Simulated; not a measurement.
## Relaxing ZnPd

Computed with DFT PBEsol, scalar-relativistic, plane waves, PAW. (420 eV cutoff, 14×14×12 k-mesh, Gaussian smearing of 0.10 eV, no spin polarisation)

What was changed: uniaxial strain along a, with b, c and atoms relaxed: +3.0 %.

Input:

```yaml
crystal:
  lattice:
    - [2.9385581187, 0.0, 0.0]
    - [0.0, 2.8315717794, 0.0]
    - [0.0, 0.0, 3.3412250355]
  atoms:
    - { symbol: Zn, position: [0.5, 0.5, 0.5] }
    - { symbol: Pd, position: [0.0, 0.0, 0.0] }
basis:
  ecutwfc: 420
kpoints:
  mp_grid: { grid: [14, 14, 12] }
hamiltonian:
  xc: pbesol
scf:
  occupations: { method: gaussian, width: 0.1 }
output:
  forces: true
  stress: true
  eigenvalues: true
relax:
  adjacent_minimum: "off"
  f_tol: 0.008
  max_steps: 40
  cell: { stress_tol: 0.05, fix: [a, angles] }
```

F is the free energy. Steps run on the plane waves of an earlier cell, but the last one, and at times one on the way, on a freshly chosen basis, so a repeated geometry can differ a little in energy. The held parts of the cell keep their stress, so P needn't end at zero.

Steps:

| step | F − F(1) (eV) | largest force component (eV/Å) | V (Å³/atom) | P (GPa) |
| --- | --- | --- | --- | --- |
| 1 | 0.0000 | 0.000 | 13.901 | -2.26 |
| 2 | -0.0024 | 0.000 | 13.827 | -1.49 |
| 3 | -0.0029 | 0.000 | 13.804 | -1.27 |
| 4 | -0.0030 | 0.000 | 13.788 | -1.08 |
| 5 | -0.0030 | 0.000 | 13.794 | -1.15 |
| 6 | -0.0028 | 0.000 | 13.794 | -1.14 |

Relaxed structure:

```cif
data_structure
_symmetry_space_group_name_H-M 'P 1'
_symmetry_Int_Tables_number 1
_cell_length_a 2.9386
_cell_length_b 2.8583
_cell_length_c 3.2845
_cell_angle_alpha 90.000
_cell_angle_beta 90.000
_cell_angle_gamma 90.000
_cell_volume 27.59
loop_
_atom_site_label
_atom_site_type_symbol
_atom_site_fract_x
_atom_site_fract_y
_atom_site_fract_z
_atom_site_occupancy
Zn1 Zn 0.50000 0.50000 0.50000 1
Pd1 Pd 0.00000 0.00000 0.00000 1
```

Symmetry: Pmmm, No. 47, orthorhombic system. The conventional cell has a = 2.858 Å, b = 2.939 Å, c = 3.285 Å, α = 90.00°, β = 90.00°, γ = 90.00°. Zn (site symmetry mmm) is surrounded by 8 Pd at 2.63 Å and 4 Zn at 2.86 to 2.94 Å. Pd (site symmetry mmm) is surrounded by 8 Zn at 2.63 Å and 4 Pd at 2.86 to 2.94 Å.

The run converged. The run took of the order of 70 core-seconds.